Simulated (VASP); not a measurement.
# SrTe (Pm-3m) in VASP: electric field gradients with PBE

Aim: the electric field gradients of SrTe with PBE.

Program: VASP 6.6.1. These are calculated values, not measurements. Logs are shortened: lines on timing, memory, paths and dates and some standing lists are left out, and cuts for length are marked.

**1. The undisturbed crystal**

It takes space group Pm-3m (No. 221, cubic). Conventional cell: a = 4.088 Å, b = 4.088 Å, c = 4.088 Å, α = 90.00°, β = 90.00°, γ = 90.00°. Sr (site symmetry m-3m) is surrounded by 8 Te at 3.54 Å. Around Te (site symmetry m-3m) lie 8 Sr at 3.54 Å.

The cell comes from a database or a generator and needn't be the stable form of this composition.

**2. Electric field gradients, PBE (volume scaled by 1, PAW files)**

Input file INCAR:

```
PREC = Accurate ; ENCUT = 520
EDIFF = 1E-8 ; ISMEAR = -1
SIGMA = 0.03 ; LREAL = F
LASPH = T ; NELM = 100
ALGO = Normal ; ISIF = 2
LWAVE = F ; LCHARG = F
GGA = PE ; LEFG = T
NBANDS = 15
```

Input file KPOINTS:

```
Automatic mesh
0
Gamma
  7 7 7
```

Input file POSCAR:

```
SrTe
1.0
    4.0879160000      0.0000000000      0.0000000000
    0.0000000000      4.0879160000      0.0000000000
    0.0000000000      0.0000000000      4.0879160000
Sr Te
1 1
Direct
    0.0000000000      0.0000000000      0.0000000000
    0.5000000000      0.5000000000      0.5000000000
```

Potentials or basis: VASP PAW PBE potentials, release 64 (Sr_sv, Te).

Started as:

```console
> cat potpaw_PBE.64/Sr_sv/POTCAR potpaw_PBE.64/Te/POTCAR > POTCAR
> mpirun -np 1 vasp_std > vasp.out
```

OUTCAR:

```text
PREC = Accurate
   ENCUT = 520
   EDIFF = 1E-8
   ISMEAR = -1
   LREAL = F
   LASPH = T
   NELM = 100
   ISIF = 2
   GGA = PE

 ion  position               nearest neighbor table
   1  0.000  0.000  0.000-   2 3.54   2 3.54   2 3.54   2 3.54   2 3.54   2 3.54   2 3.54   2 3.54

   2  0.500  0.500  0.500-   1 3.54   1 3.54   1 3.54   1 3.54   1 3.54   1 3.54   1 3.54   1 3.54

  LATTYP: Found a simple cubic cell.
 ALAT       =     4.0879160000

  Lattice vectors:

 A1 = (   4.0879160000,   0.0000000000,   0.0000000000)
 A2 = (   0.0000000000,   4.0879160000,   0.0000000000)
 A3 = (   0.0000000000,   0.0000000000,   4.0879160000)

Analysis of symmetry for initial positions (statically):
=====================================================================
 Subroutine PRICEL returns:
 Original cell was already a primitive cell.

 Routine SETGRP: Setting up the symmetry group for a
 simple cubic supercell.

 Subroutine GETGRP returns: Found 48 space group operations
 (whereof 48 operations were pure point group operations)
 out of a pool of 48 trial point group operations.

The static configuration has the point symmetry O_h .

Analysis of symmetry for dynamics (positions and initial velocities):
=====================================================================
 Subroutine PRICEL returns:
 Original cell was already a primitive cell.

 Routine SETGRP: Setting up the symmetry group for a
 simple cubic supercell.

 Subroutine GETGRP returns: Found 48 space group operations
 (whereof 48 operations were pure point group operations)
 out of a pool of 48 trial point group operations.

The dynamic configuration has the point symmetry O_h .

 Subroutine INISYM returns: Found 48 space group operations
 (whereof 48 operations are pure point group operations),
 and found     1 'primitive' translations

----------------------------------------------------------------------------------------

                                     Primitive cell

  volume of cell :      68.3134

  direct lattice vectors                    reciprocal lattice vectors
     4.087916000  0.000000000  0.000000000     0.244623422  0.000000000  0.000000000
     0.000000000  4.087916000  0.000000000     0.000000000  0.244623422  0.000000000
     0.000000000  0.000000000  4.087916000     0.000000000  0.000000000  0.244623422

  length of vectors
     4.087916000  4.087916000  4.087916000     0.244623422  0.244623422  0.244623422

  position of ions in fractional coordinates (direct lattice)
     0.000000000  0.000000000  0.000000000
     0.500000000  0.500000000  0.500000000

  ion indices of the primitive-cell ions
   primitive index   ion index
                 1           1
                 2           2

----------------------------------------------------------------------------------------

 KPOINTS: Automatic mesh

Automatic generation of k-mesh.
 Grid dimensions read from file:
 generate k-points for:    7    7    7

 Generating k-lattice:

  Cartesian coordinates                     Fractional coordinates (reciprocal lattice)
     0.034946203  0.000000000  0.000000000     0.142857143  0.000000000  0.000000000
     0.000000000  0.034946203  0.000000000     0.000000000  0.142857143  0.000000000
     0.000000000  0.000000000  0.034946203     0.000000000  0.000000000  0.142857143

  Length of vectors
     0.034946203  0.034946203  0.034946203

  Shift w.r.t. Gamma in fractional coordinates (k-lattice)
     0.000000000  0.000000000  0.000000000

 Subroutine IBZKPT returns following result:
 ===========================================

 Found     20 irreducible k-points:

 Following reciprocal coordinates:
            Coordinates               Weight
  0.000000  0.000000  0.000000      1.000000
  0.142857  0.000000  0.000000      6.000000
  0.285714  0.000000  0.000000      6.000000
  0.428571  0.000000  0.000000      6.000000
  0.142857  0.142857  0.000000     12.000000
  0.285714  0.142857  0.000000     24.000000
[... 12 lines left out ...]
  0.428571  0.428571  0.285714     24.000000
  0.428571  0.428571  0.428571      8.000000
   k-points           NKPTS =     20   k-points in BZ     NKDIM =     20   number of bands    NBANDS=     15
   number of dos      NEDOS =    301   number of ions     NIONS =      2
   total plane-waves  NPLWV =  27000
   dimension x,y,z NGX =    30 NGY =   30 NGZ =   30
   dimension x,y,z NGXF=    60 NGYF=   60 NGZF=   60
   ions per type =               1   1
   NGX,Y,Z   is equivalent  to a cutoff of  12.20, 12.20, 12.20 a.u.
   NGXF,Y,Z  is equivalent  to a cutoff of  24.40, 24.40, 24.40 a.u.
 SYSTEM =  unknown system
   PREC   = accura    normal or accurate (medium, high low for compatibility)
   ISTART =      0    job   : 0-new  1-cont  2-samecut
   ICHARG =      2    charge: 1-file 2-atom 10-const
   ISPIN  =      1    spin polarized calculation?
   LNONCOLLINEAR =      F non collinear calculations
   LSORBIT =      F    spin-orbit coupling
   LASPH  =      T    aspherical Exc in radial PAW
   ENCUT  =  520.0 eV  38.22 Ry    6.18 a.u.   7.60  7.60  7.60*2*pi/ulx,y,z
   NELM   =    100;   NELMIN=  2; NELMDL= -5     # of ELM steps
   EDIFF  = 0.1E-07   stopping-criterion for ELM
   LREAL  =      F    real-space projection
   EDIFFG = 0.1E-06   stopping-criterion for IOM
   NSW    =      0    number of steps for IOM
   IBRION =     -1    ionic relax: 0-MD 1-quasi-New 2-CG
   NFREE  =      0    steps in history (QN), initial steepest desc. (CG)
   ISIF   =      2    stress and relaxation
   ISYM   =      2    0-nonsym 1-usesym 2-fastsym
   POTIM  = 0.5000    time-step for ionic-motion
   TEBEG  =    0.0;   TEEND  =   0.0 temperature during run
   PSTRESS=    0.0 pullay stress
   NELECT =      16.0000    total number of electrons
   NUPDOWN=      -1.0000    fix difference up-down
   EMIN   =  10.00;   EMAX   =-10.00  energy-range for DOS
   EFERMI =   0.00;   METHOD = LEGACY
   ISMEAR =    -1;   SIGMA  =   0.03  broadening in eV -4-tet -1-fermi 0-gaus
   EFERMI_NEDOS =   21; number of points for ismear=-14 and -15
   IALGO  =     38    algorithm
   IMIX   =      4    mixing-type and parameters
     AMIX     =   0.40;   BMIX     =  1.00
     AMIX_MAG =   1.60;   BMIX_MAG =  1.00
  volume/ion in A,a.u.               =      34.16       230.50
  Fermi-wavevector in a.u.,A,eV,Ry     =   1.009128  1.906975 13.855344  1.018339
  Thomas-Fermi vector in A             =   2.142037
   LORBIT       =      0    0 simple, 1 ext, 2 COOP (PROOUT), +10 PAW based schemes
   GGA     = PE    functional components
   LHFCALC =     F    Hartree Fock is set to
   AEXX    =    0.0000 exact exchange contribution
   IVDW    =     0    specifies the selected vdW correction
   LEPSILON=     F    determine dielectric tensor
   LRPA    =     F    only Hartree local field effects (RPA)
 non-spin polarized calculation
  energy-cutoff  :      520.00
  volume of cell :       68.31
 maximum number of plane-waves:      1850
   NGX = 15   NGY = 15   NGZ = 15

 number of electron      16.0000000 magnetization

 Free energy of the ion-electron system (eV)
  ---------------------------------------------------
  ext. energy  EPLUGINS =         0.00000000
  ---------------------------------------------------
  free energy    TOTEN  =        -7.78543836 eV

  energy without entropy =       -7.78543833  energy(sigma->0) =       -7.78543834

 E-fermi :   4.8230     XC(G=0):  -8.9435

 val. band max:        4.3906419577   @ k =   0.4286   0.4286   0.0000
 cond. band min:       5.2554631882   @ k =   0.4286   0.4286   0.0000
 fundamental gap:      0.8648212305
 Fermi energy:         4.8230258213

 k-point     1 :       0.0000    0.0000    0.0000
  band No.  band energies     occupation
      1     -31.5133      2.00000
      2     -13.4408      2.00000
      3     -13.4408      2.00000
      4     -13.4408      2.00000
      5      -6.5246      2.00000
      6       3.8011      2.00000
      7       3.8011      2.00000
      8       3.8011      2.00000
      9       5.4359      0.00000
     10       5.4359      0.00000
     11       6.2142      0.00000
     12       9.1431      0.00000
     13       9.1431      0.00000
     14       9.1431      0.00000
     15      12.9457      0.00000

 k-point     2 :       0.1429    0.0000    0.0000
  band No.  band energies     occupation
      1     -31.5116      2.00000
      2     -13.4789      2.00000
      3     -13.4372      2.00000
      4     -13.4372      2.00000
      5      -6.4123      2.00000
      6       2.6553      2.00000
      7       3.7598      2.00000
      8       3.7598      2.00000
      9       5.5633      0.00000
     10       6.0128      0.00000
     11       7.2293      0.00000
     12       9.2012      0.00000
     13       9.2078      0.00000
     14       9.2078      0.00000
     15      11.9738      0.00000

 k-point     3 :       0.2857    0.0000    0.0000
  band No.  band energies     occupation
      1     -31.5079      2.00000
      2     -13.5626      2.00000
      3     -13.4290      2.00000
      4     -13.4290      2.00000
      5      -6.1385      2.00000
      6       1.2330      2.00000
      7       3.6630      2.00000
      8       3.6630      2.00000
      9       5.9069      0.00000
     10       7.0304      0.00000
     11       8.7604      0.00000
     12       9.3411      0.00000
     13       9.4910      0.00000
     14       9.4910      0.00000
     15      10.5626      0.00000
[... 271 lines left out ...]
 k-point    19 :       0.4286    0.4286    0.2857
  band No.  band energies     occupation
      1     -31.4917      2.00000
      2     -13.5678      2.00000
      3     -13.5657      2.00000
      4     -13.5043      2.00000
      5      -5.4217      2.00000
      6       1.4351      2.00000
      7       1.4479      2.00000
      8       2.2114      2.00000
      9       6.4130      0.00000
     10       7.5524      0.00000
     11       7.6306      0.00000
     12      10.1042      0.00000
     13      10.4798      0.00000
     14      10.7807      0.00000
     15      11.3976      0.00000

 k-point    20 :       0.4286    0.4286    0.4286
  band No.  band energies     occupation
      1     -31.4889      2.00000
      2     -13.5582      2.00000
      3     -13.5559      2.00000
      4     -13.5559      2.00000
      5      -5.2546      2.00000
      6       1.3542      2.00000
      7       1.3542      2.00000
      8       1.4748      2.00000
      9       7.3295      0.00000
     10       7.7018      0.00000
     11       7.7018      0.00000
     12      10.7313      0.00000
     13      10.7313      0.00000
     14      10.7875      0.00000
     15      11.1305      0.00000

------------------------ aborting loop because EDIFF is reached ----------------------------------------

  FORCE on cell =-STRESS in cart. coord.  units (eV):
  Direction    XX          YY          ZZ          XY          YZ          ZX
  --------------------------------------------------------------------------------------
  -------------------------------------------------------------------------------------
  Total        0.0211847      0.0211847      0.0211847     -0.0000000     -0.0000000      0.0000000
  in kB        0.4968512      0.4968512      0.4968512     -0.0000000     -0.0000000      0.0000000
  external PRESSURE =       0.4968512 kB  Pullay stress =       0.0000000 kB

 VOLUME and BASIS-vectors are now :
 -----------------------------------------------------------------------------
  energy-cutoff  :      520.00
  volume of cell :       68.31
      direct lattice vectors                 reciprocal lattice vectors
     4.087916000  0.000000000  0.000000000     0.244623422  0.000000000  0.000000000
     0.000000000  4.087916000  0.000000000     0.000000000  0.244623422  0.000000000
     0.000000000  0.000000000  4.087916000     0.000000000  0.000000000  0.244623422

 POSITION                                       TOTAL-FORCE (eV/Angst)
 -----------------------------------------------------------------------------------
      0.00000      0.00000      0.00000         0.000000      0.000000      0.000000
      2.04396      2.04396      2.04396         0.000000      0.000000      0.000000
 -----------------------------------------------------------------------------------
    total drift:                                0.000000     -0.000000     -0.000000

  FREE ENERGIE OF THE ION-ELECTRON SYSTEM (eV)
  ---------------------------------------------------
  free  energy   TOTEN  =        -7.7854383624 eV

  energy  without entropy=       -7.7854383268  energy(sigma->0) =       -7.78543834

 Electric field gradients (V/A^2)
---------------------------------------------------------------------
 ion       V_xx      V_yy      V_zz      V_xy      V_xz      V_yz
---------------------------------------------------------------------
   1       0.000     0.000    -0.000     0.000    -0.000     0.000
   2      -0.000    -0.000     0.000     0.000    -0.000     0.000
---------------------------------------------------------------------

 Electric field gradients after diagonalization (V/A^2)
 (convention: |V_zz| > |V_xx| > |V_yy|)
----------------------------------------------------------------------
 ion       V_xx      V_yy      V_zz     asymmetry (V_yy - V_xx)/ V_zz
----------------------------------------------------------------------
   1       0.000     0.000    -0.000       0.191
   2      -0.000    -0.000     0.000       0.137
----------------------------------------------------------------------

           NMR quadrupolar parameters

 Cq : quadrupolar parameter    Cq=e*Q*V_zz/h
 eta: asymmetry parameters     (V_yy - V_xx)/ V_zz
 Q  : nuclear electric quadrupole moment in mb (millibarn)
----------------------------------------------------------------------
 ion       Cq(MHz)       eta       Q (mb)
----------------------------------------------------------------------
   1      -0.000       0.191       1.000
   2       0.000       0.137       1.000
----------------------------------------------------------------------
```

Run time: 31 s. Hardware: 1 thread of Intel Xeon Platinum 8259CL at 2.50GHz (Skylake/Cascade Lake), shared host; peak memory 0.17 GiB.

What came out:

| Item | Value |
| --- | --- |
| Free energy | -7.7854 eV |
| Pressure | 0.0 GPa |
| Band gap on the k mesh | 0.86 eV, direct |

Electric field gradients, principal values (V/Å²):
| atom | Vxx | Vyy | Vzz |
| --- | --- | --- | --- |
| 1 Sr | 0.000 | 0.000 | 0.000 |
| 2 Te | 0.000 | 0.000 | 0.000 |

Caveat: spin-orbit coupling is left out, which moves the levels of the heavy elements; an odd mesh through Γ misses points on the zone boundary, where band edges often lie.
